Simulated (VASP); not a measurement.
## MnSe in VASP: convergence with ENCUT

Crystal: MnSe.

```xyz
2
Lattice="0.0000 2.9100 2.9100 2.9100 0.0000 2.9100 2.9100 2.9100 0.0000" Properties=species:S:1:pos:R:3 pbc="T T T"
Se    4.3628    4.3470    4.3618
Mn   -0.0057   -0.0194   -0.0231
```

The cell isn't the ideal one: atoms moved at random, drawn with an rms of 0.02 Å.

- Program: VASP 6.6.1
- Task: single point
- Functional: r2SCAN
- Potentials or basis: VASP PAW PBE potentials, release 64 (Se, Mn)
- Cutoff: 200 eV
- k mesh: 6 × 6 × 6
- Occupations: gaussian, width 0.02 eV
- Spin: collinear spin, ferromagnetic start
- Starting moments: [0.0, 4.0] μB

These are the settings of the first run; the series varies ENCUT, with any setting tied to it.

Hardware: 1 thread of Intel(R) Xeon(R) Platinum 8375C CPU @ 2.90GHz (Ice Lake), with other jobs on the host.

Problem. The values tried are 200 eV, 250 eV, 300 eV, 350 eV, 400 eV, 450 eV, 500 eV, 600 eV, 800 eV, loosest first. From which on does the largest site moment stay within 0.02 μB of the tightest run that finished?

Solution. From 250 eV on.

```
 ENCUT  energy less the tightest run, at zero smearing (meV/atom)  largest site moment (μB)  gap on the mesh (eV)  SCF cycles  CPU time (s)  peak memory (GiB)
200 eV                                                     271.15                      4.55                 0.485          16           150               0.16
250 eV                                                      13.99                      4.48                 0.502          16           160               0.18
300 eV                                                       2.21                      4.46                 0.505          16           190               0.19
350 eV                                                       2.46                      4.46                 0.504          16           370               0.23
400 eV                                                       2.48                      4.47                 0.504          16           290               0.24
450 eV                                                       2.13                      4.47                 0.503          16           290               0.25
500 eV                                                       1.81                      4.47                 0.503          16           480               0.28
600 eV                                                       1.30                      4.47                 0.503          16           490               0.36
800 eV                                                       0.00                      4.47                 0.503          16           730               0.48
```

Against the tightest run, the gap on the mesh stays within 0.01 eV from 250 eV on. Not settled before the last step: the energy (to 1 meV/atom). The tightest run that finished is the yardstick and may itself not be fully converged.

Caveat, for the tightest run too: a cell with one magnetic atom can't hold antiferromagnetic order, which such compounds often take.
